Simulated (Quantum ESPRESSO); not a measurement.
AgI:

```
I Ag
1.0
     0.00000    3.08450    3.08450
     3.08450    0.00000    3.08450
     3.08450    3.08450    0.00000
I Ag
1 1
Direct
  0.50000 0.50000 0.50000
  0.00000 0.00000 0.00000
```

Measurements of this composition are mostly on another form, of space group No. 229.

Program: Quantum ESPRESSO 7.5. Alike in all runs: task dielectric tensor; level PBEsol; potentials or basis GBRV 1.5 PBEsol; no spin polarisation; cell as given; cutoff (eV) 762; smearing fermi-dirac 0.05 eV. Hardware: 1 thread of Intel(R) Xeon(R) 6975P-C (Granite Rapids) (shared host).

**Question.** Order these runs on this cell by their wall time, lowest first.
A. k mesh 2 × 2 × 2, shifted; mesh quality coarse
B. k mesh 4 × 4 × 4, shifted; mesh quality not flagged
C. k mesh 6 × 6 × 6, shifted; mesh quality not flagged

**Answer.** A (45 s), B (92 s), C (210 s).

Caveats: some runs use coarse meshes; the cell is more than 3 GPa from zero pressure, which shifts response properties.
